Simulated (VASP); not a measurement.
# InGaAs2 (P-4m2) in VASP: notebook

The runs below take InGaAs2 through single point, with PBE0.

Everything below comes from runs of VASP 6.6.1. Logs are shortened: lines on timing, memory, paths and dates and some standing lists are left out, and cuts for length are marked.

### Step 1. The structure

It takes space group P-4m2 (No. 115, tetragonal). The conventional cell has a = 4.225 Å, b = 4.225 Å, c = 5.962 Å, α = 90.00°, β = 90.00°, γ = 90.00°. Around In (site symmetry -4m2) lie 4 As at 2.65 Å. Around As (site symmetry 2mm) lie 2 Ga at 2.52 Å and 2 In at 2.65 Å. Ga (site symmetry -4m2) has 4 As at 2.52 Å as nearest neighbours.

The cell comes from a database or a generator and needn't be the stable form of this composition.

### Step 2. Single point, PBE0

Input file POSCAR:

```
InGaAs2
1.0
    4.2250012014      0.0000000000      0.0000000000
    0.0000000000      4.2250012014      0.0000000000
    0.0000000000      0.0000000000      5.9621480000
In As Ga
1 2 1
Direct
    0.0000000000      0.0000000000      0.5000000000
    0.0000000000      0.5000000000      0.2315250000
    0.5000000000      0.0000000000      0.7684750000
    0.5000000000      0.5000000000      0.0000000000
```

Input file INCAR.step1:

```
PREC = Accurate
ENCUT = 340
EDIFF = 1E-5
ISMEAR = 0
SIGMA = 0.01
LREAL = False
LASPH = True
NELM = 100
ALGO = Normal
ISIF = 2
LWAVE = True
LCHARG = False
NKRED = 1
NBANDS = 26
GGA = PE
```

Input file INCAR.step2:

```
PREC = Accurate
ENCUT = 340
EDIFF = 1E-6
ISMEAR = 0
SIGMA = 0.01
LREAL = False
LASPH = True
NELM = 100
ALGO = Normal
ISIF = 2
LWAVE = False
LCHARG = False
GGA = PE
LHFCALC = True
AEXX = 0.25
PRECFOCK = Fast
NKRED = 1
NBANDS = 26
ISTART = 1
```

Input file KPOINTS:

```
Automatic mesh
0
Gamma
  4 4 3
```

Potentials or basis: VASP PAW PBE potentials, release 64 (In_d, As, Ga_d).

Started as:

```sh
$ cat potpaw_PBE.64/In_d/POTCAR potpaw_PBE.64/As/POTCAR potpaw_PBE.64/Ga_d/POTCAR > POTCAR
$ cp INCAR.step1 INCAR
$ mpirun -np 1 vasp_std > vasp.out
$ cp INCAR.step2 INCAR
$ mpirun -np 1 vasp_std > vasp.out
```

OUTCAR:

```text
PREC = Accurate
   ENCUT = 340
   EDIFF = 1E-6
   ISMEAR = 0
   LREAL = False
   LASPH = True
   NELM = 100
   ISIF = 2
   GGA = PE
   LHFCALC = True
   AEXX = 0.25
   PRECFOCK = Fast
   NKRED = 1
   ISTART = 1

 Found     12 irreducible k-points:

 Following reciprocal coordinates:
            Coordinates               Weight
  0.000000  0.000000  0.000000      1.000000
  0.250000  0.000000  0.000000      4.000000
  0.500000  0.000000  0.000000      2.000000
  0.250000  0.250000  0.000000      4.000000
  0.500000  0.250000  0.000000      4.000000
  0.500000  0.500000  0.000000      1.000000
   k-points           NKPTS =     12   k-points in BZ     NKDIM =     48   number of bands    NBANDS=     26
   number of dos      NEDOS =    301   number of ions     NIONS =      4
   total plane-waves  NPLWV =  28224
   dimension x,y,z NGX =    28 NGY =   28 NGZ =   36
   dimension x,y,z NGXF=    56 NGYF=   56 NGZF=   72
   ions per type =               1   2   1
   NGX,Y,Z   is equivalent  to a cutoff of  11.02, 11.02, 10.04 a.u.
   NGXF,Y,Z  is equivalent  to a cutoff of  22.03, 22.03, 20.08 a.u.
 SYSTEM =  unknown system
   PREC   = accura    normal or accurate (medium, high low for compatibility)
   ISTART =      1    job   : 0-new  1-cont  2-samecut
   ICHARG =      0    charge: 1-file 2-atom 10-const
   ISPIN  =      1    spin polarized calculation?
   LNONCOLLINEAR =      F non collinear calculations
   LSORBIT =      F    spin-orbit coupling
   LASPH  =      T    aspherical Exc in radial PAW
   ENCUT  =  340.0 eV  24.99 Ry    5.00 a.u.   6.35  6.35  8.96*2*pi/ulx,y,z
   NELM   =    100;   NELMIN=  2; NELMDL=  0     # of ELM steps
   EDIFF  = 0.1E-05   stopping-criterion for ELM
   LREAL  =      F    real-space projection
   EDIFFG = 0.1E-04   stopping-criterion for IOM
   NSW    =      0    number of steps for IOM
   IBRION =     -1    ionic relax: 0-MD 1-quasi-New 2-CG
   NFREE  =      0    steps in history (QN), initial steepest desc. (CG)
   ISIF   =      2    stress and relaxation
   ISYM   =      3    0-nonsym 1-usesym 2-fastsym
   POTIM  = 0.5000    time-step for ionic-motion
   TEBEG  =    0.0;   TEEND  =   0.0 temperature during run
   PSTRESS=    0.0 pullay stress
   NELECT =      36.0000    total number of electrons
   NUPDOWN=      -1.0000    fix difference up-down
   EMIN   =  10.00;   EMAX   =-10.00  energy-range for DOS
   EFERMI =   0.00;   METHOD = LEGACY
   ISMEAR =     0;   SIGMA  =   0.01  broadening in eV -4-tet -1-fermi 0-gaus
   EFERMI_NEDOS =   21; number of points for ismear=-14 and -15
   IALGO  =     38    algorithm
   IMIX   =      1    mixing-type and parameters
     AMIX     =   0.40;   BMIX     =  1.00
     AMIX_MAG =   1.60;   BMIX_MAG =  1.00
  volume/ion in A,a.u.               =      26.61       179.55
  Fermi-wavevector in a.u.,A,eV,Ry     =   1.140662  2.155538 17.702664  1.301109
  Thomas-Fermi vector in A             =   2.277363
   LORBIT       =      0    0 simple, 1 ext, 2 COOP (PROOUT), +10 PAW based schemes
   GGA     = PE    functional components
   LHFCALC =     T    Hartree Fock is set to
   PRECFOCK=fast      Normal, Fast or Accurate (Low or Medium for compatibility)
   ENCUT4O =  -1.0   cutoff for four orbital integrals eV
   NKREDX  =     1    reduce k-point grid by
   NKREDY  =     1    reduce k-point grid by
   NKREDZ  =     1    reduce k-point grid by
   AEXX    =    0.2500 exact exchange contribution
   HFSCREEN=    0.0000 screening length (either q_TF or 0.3 A-1)
   HFSCREENC=   0.0000 screening length for correlation (either q_TF or 0.3 A-1)
   ENCUTFOCK=  -1.0 apply spherical cutoff to Coloumb kernel
   IVDW    =     0    specifies the selected vdW correction
   LEPSILON=     F    determine dielectric tensor
   LRPA    =     F    only Hartree local field effects (RPA)
 non-spin polarized calculation
 Gauss-broadening in eV      SIGMA  =   0.01
  energy-cutoff  :      340.00
  volume of cell :      106.43
 maximum number of plane-waves:      1538
 NGX is ok and might be reduce to    28
  NGX = 14; NGY = 14; NGZ = 20

 number of electron      36.0000015 magnetization

 Free energy of the ion-electron system (eV)
  ---------------------------------------------------
  ext. energy  EPLUGINS =         0.00000000
  ---------------------------------------------------
  free energy    TOTEN  =       -20.67193008 eV

  energy without entropy =      -20.67193008  energy(sigma->0) =      -20.67193008

 E-fermi :   3.0363     XC(G=0):  -7.1829

 val. band max:        2.9759089064   @ k =   0.0000   0.0000   0.0000
 cond. band min:       4.0110498974   @ k =   0.0000   0.0000   0.0000
 fundamental gap:      1.0351409910
 Fermi energy:         3.0363326932

 k-point     1 :       0.0000    0.0000    0.0000
  band No.  band energies     occupation
      1     -14.4875      2.00000
      2     -14.4574      2.00000
      3     -14.4574      2.00000
      4     -14.4267      2.00000
      5     -14.3884      2.00000
      6     -13.2158      2.00000
[... 18 lines left out ...]
     25      11.8563      0.00000
     26      13.9462      0.00000

 k-point     2 :       0.2500    0.0000    0.0000
  band No.  band energies     occupation
      1     -14.4841      2.00000
      2     -14.4622      2.00000
      3     -14.4568      2.00000
      4     -14.4233      2.00000
      5     -14.3909      2.00000
      6     -13.1979      2.00000
[... 18 lines left out ...]
     25      12.0717      0.00000
     26      12.1039      0.00000

 k-point     3 :       0.5000    0.0000    0.0000
  band No.  band energies     occupation
      1     -14.4854      2.00000
      2     -14.4628      2.00000
      3     -14.4563      2.00000
      4     -14.4191      2.00000
      5     -14.3934      2.00000
      6     -13.1903      2.00000
[... 18 lines left out ...]
     25      10.2648      0.00000
     26      10.3638      0.00000

 k-point     4 :       0.2500    0.2500    0.0000
  band No.  band energies     occupation
      1     -14.4826      2.00000
      2     -14.4721      2.00000
      3     -14.4472      2.00000
      4     -14.4215      2.00000
      5     -14.3936      2.00000
      6     -13.1848      2.00000
[... 18 lines left out ...]
     25      10.8643      0.00000
     26      10.9880      0.00000

 k-point     5 :       0.5000    0.2500    0.0000
  band No.  band energies     occupation
      1     -14.4854      2.00000
      2     -14.4761      2.00000
      3     -14.4402      2.00000
      4     -14.4186      2.00000
      5     -14.3964      2.00000
      6     -13.1842      2.00000
[... 18 lines left out ...]
     25      12.6326      0.00000
     26      12.8459      0.00000

 k-point     6 :       0.5000    0.5000    0.0000
  band No.  band energies     occupation
      1     -14.4853      2.00000
      2     -14.4853      2.00000
      3     -14.4289      2.00000
      4     -14.4173      2.00000
      5     -14.3994      2.00000
      6     -13.1779      2.00000
[... 18 lines left out ...]
     25      14.1231      0.00000
     26      14.1540      0.00000

 [... further k-points ...]

------------------------ aborting loop because EDIFF is reached ----------------------------------------

  FORCE on cell =-STRESS in cart. coord.  units (eV):
  Direction    XX          YY          ZZ          XY          YZ          ZX
  --------------------------------------------------------------------------------------
  -------------------------------------------------------------------------------------
  Total       -1.8132279     -1.8132279     -1.9684178      0.0000000      0.0000000     -0.0000000
  in kB      -27.2964736    -27.2964736    -29.6327150      0.0000000      0.0000000     -0.0000000
  external PRESSURE =     -28.0752207 kB  Pullay stress =       0.0000000 kB

 VOLUME and BASIS-vectors are now :
 -----------------------------------------------------------------------------
  energy-cutoff  :      340.00
  volume of cell :      106.43
      direct lattice vectors                 reciprocal lattice vectors
     4.225001201  0.000000000  0.000000000     0.236686323  0.000000000  0.000000000
     0.000000000  4.225001201  0.000000000     0.000000000  0.236686323  0.000000000
     0.000000000  0.000000000  5.962148000     0.000000000  0.000000000  0.167724786

 POSITION                                       TOTAL-FORCE (eV/Angst)
 -----------------------------------------------------------------------------------
      0.00000      0.00000      2.98107         0.000000      0.000000     -0.000000
      0.00000      2.11250      1.38039        -0.000000      0.000000     -0.025544
      2.11250      0.00000      4.58176        -0.000000      0.000000      0.025544
      2.11250      2.11250      0.00000        -0.000000     -0.000000     -0.000000
 -----------------------------------------------------------------------------------
    total drift:                                0.000022     -0.000033     -0.000012

  FREE ENERGIE OF THE ION-ELECTRON SYSTEM (eV)
  ---------------------------------------------------
  free  energy   TOTEN  =       -20.6719300779 eV

  energy  without entropy=      -20.6719300779  energy(sigma->0) =      -20.67193008
```

It took 10 min on 1 thread of Intel Xeon Platinum 8488C (Sapphire Rapids), shared host; peak memory 0.19 GiB.

The run converged, but some of its settings lie outside the range that counts as converged, so its numbers aren't taken as properties of the crystal.

Results:

```
Free energy            : -20.6719 eV
Pressure               : -2.8 GPa
Largest force          : 0.026 eV/Å
Band gap on the k mesh : 1.04 eV, direct
```

Caveat: the cutoff is under 1.25 times the usual one of these potentials, so pressure, stress and relaxed cells hold a basis-set (Pulay) error; the PAW data sets were made with another functional, which shifts forces and pressure a little; spin-orbit coupling is left out, which moves the levels of the heavy elements.

### Step 3. Single point, PBE0

POSCAR is that of step 2.

INCAR.step1: that of step 2 with these lines changed.

```diff
@@ -1,3 +1,3 @@
 PREC = Accurate
-ENCUT = 340
+ENCUT = 520
 EDIFF = 1E-5
```

INCAR.step2: that of step 2 with these lines changed.

```diff
@@ -1,3 +1,3 @@
 PREC = Accurate
-ENCUT = 340
+ENCUT = 520
 EDIFF = 1E-6
```

KPOINTS is that of step 2.

Potentials or basis: VASP PAW PBE potentials, release 64 (In_d, As, Ga_d).

Started as:

```sh
$ cat potpaw_PBE.64/In_d/POTCAR potpaw_PBE.64/As/POTCAR potpaw_PBE.64/Ga_d/POTCAR > POTCAR
$ cp INCAR.step1 INCAR
$ mpirun -np 1 vasp_std > vasp.out
$ cp INCAR.step2 INCAR
$ mpirun -np 1 vasp_std > vasp.out
```

OUTCAR:

```text
PREC = Accurate
   ENCUT = 520
   EDIFF = 1E-6
   ISMEAR = 0
   LREAL = False
   LASPH = True
   NELM = 100
   ISIF = 2
   GGA = PE
   LHFCALC = True
   AEXX = 0.25
   PRECFOCK = Fast
   NKRED = 1
   ISTART = 1

 Found     12 irreducible k-points:

 Following reciprocal coordinates:
[... 265 lines left out ...]

------------------------ aborting loop because EDIFF is reached ----------------------------------------

  FORCE on cell =-STRESS in cart. coord.  units (eV):
  Direction    XX          YY          ZZ          XY          YZ          ZX
  --------------------------------------------------------------------------------------
  -------------------------------------------------------------------------------------
  Total       -1.6795321     -1.6795321     -1.8386509      0.0000000      0.0000000     -0.0000000
  in kB      -25.2838075    -25.2838075    -27.6791934      0.0000000      0.0000000     -0.0000000
  external PRESSURE =     -26.0822695 kB  Pullay stress =       0.0000000 kB

 VOLUME and BASIS-vectors are now :
 -----------------------------------------------------------------------------
  energy-cutoff  :      520.00
  volume of cell :      106.43
      direct lattice vectors                 reciprocal lattice vectors
     4.225001201  0.000000000  0.000000000     0.236686323  0.000000000  0.000000000
     0.000000000  4.225001201  0.000000000     0.000000000  0.236686323  0.000000000
     0.000000000  0.000000000  5.962148000     0.000000000  0.000000000  0.167724786

 POSITION                                       TOTAL-FORCE (eV/Angst)
 -----------------------------------------------------------------------------------
      0.00000      0.00000      2.98107        -0.000000      0.000000     -0.000000
      0.00000      2.11250      1.38039        -0.000000      0.000000     -0.025040
      2.11250      0.00000      4.58176        -0.000000     -0.000000      0.025040
      2.11250      2.11250      0.00000         0.000000      0.000000     -0.000000
 -----------------------------------------------------------------------------------
    total drift:                                0.000005     -0.000003      0.000003

  FREE ENERGIE OF THE ION-ELECTRON SYSTEM (eV)
  ---------------------------------------------------
  free  energy   TOTEN  =       -20.6786542361 eV

  energy  without entropy=      -20.6786542361  energy(sigma->0) =      -20.67865424
```

OUTCAR.step1:

```text
PREC = Accurate
   ENCUT = 520
   EDIFF = 1E-5
   ISMEAR = 0
   LREAL = False
[... 288 lines left out ...]
      0.00000      0.00000      2.98107         0.000000     -0.000000      0.000000
      0.00000      2.11250      1.38039         0.000000     -0.000000     -0.088044
      2.11250      0.00000      4.58176        -0.000000     -0.000000      0.088044
      2.11250      2.11250      0.00000        -0.000000      0.000000      0.000000
 -----------------------------------------------------------------------------------
    total drift:                                0.000000     -0.000000     -0.000000

  FREE ENERGIE OF THE ION-ELECTRON SYSTEM (eV)
  ---------------------------------------------------
  free  energy   TOTEN  =       -15.8204264511 eV

  energy  without entropy=      -15.8201913721  energy(sigma->0) =      -15.82030891
```

Run time: 17 min. Hardware: 1 thread of Intel Xeon Platinum 8488C (Sapphire Rapids), shared host; peak memory 0.25 GiB.

These settings aren't checked as converged: the numbers below hold their error.

Results:

```yaml
Free_energy: -20.6787 eV
Pressure: -2.6 GPa
Largest_force: 0.025 eV/Å
Band_gap_on_the_k_mesh: 1.04 eV, direct
```

Caveat: the PAW data sets were made with another functional, which shifts forces and pressure a little; spin-orbit coupling is left out, which moves the levels of the heavy elements.

(Part 1 of 2 ends here.)
